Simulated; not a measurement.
# HfO2: a single-point run

Aim: a sound single-point run of HfO2. The structure is shown as the input types it.

Computed with an electronic-structure code (density functional or hybrid calculation with the settings of its input, plane waves (as first typed), unless a step's input says otherwise).

## 1. The structure to begin with

It takes space group P4_2/nmc (No. 137, tetragonal). The conventional cell has a = 3.577 Å, b = 3.577 Å, c = 5.202 Å, α = 90.00°, β = 90.00°, γ = 90.00°. Hf (site symmetry -4m2) has 4 O at 2.06 Å as nearest neighbours. O (site symmetry 2mm) is surrounded by 2 Hf at 2.06 Å.

As a file:

```xyz
6
Lattice="3.5767 0.0000 0.0000 0.0000 3.5767 0.0000 0.0000 0.0000 5.2022" Properties=species:S:1:pos:R:3 pbc="T T T"
Hf    1.7883    1.7883    2.6011
Hf    0.0000    0.0000    0.0000
O     0.0000    1.7883    3.6218
O     1.7883    0.0000    4.1815
O     1.7883    0.0000    1.5804
O     0.0000    1.7883    1.0207
```

## 2. Input and run

input.yaml reads:

```yaml
crystal:
  lattice:
    - [3.5766926572, 0.0, 0.0]
    - [0.0, 3.5766926572, 0.0]
    - [0.0, 0.0, 5.2022243025]
  atoms:
    - { symbol: Hf, position: [0.5, 0.5, 0.5] }
    - { symbol: Hf, position: [0.0, 0.0, 0.0] }
    - { symbol: O, position: [0.0, 0.5, 0.6962101214] }
    - { symbol: O, position: [0.5, 0.0, 0.8037898786] }
    - { symbol: O, position: [0.5, 0.0, 0.3037898786] }
    - { symbol: O, position: [0.0, 0.5, 0.1962101214] }
kpoints:
  mp_grid: { grid: [6, 6, 4] }
hamiltonian:
  xc: pbesol
scf:
  occupations: { method: fixed }
  n_extra_bands: 5
  max_iter: 86
output:
  forces: true
  stress: true
  eigenvalues: true
basis:
  ecutrho_ratio: 1
```

Launch:

```bash
> dft run input.yaml --threads 4 --pin off --max-ram 4608MiB --backend cpu --events-out ev --progress --plain --runs-dir out
```

**Question.** How will this run end, and is anything wrong with its input?

The program finished normally, with warnings (cutoff below recommended). Its log warns: «basis.ecutrho_ratio = 1 (ecutrho = 420 eV) is below the records' recommended 1680 eV»

Look at the input: basis.ecutrho_ratio is 1. The density grid can't hold the products of the orbitals.

The test: delete basis.ecutrho_ratio (the default then holds).

Of two timed runs behind this (inputs of 6 atoms), the shorter took 3.6 s of wall time and the longer 3.7 s, on 4 threads of Arm Neoverse N1. For example: PBEsol single point, 3.6 s. The hosts were shared with other jobs. The program was a development build.
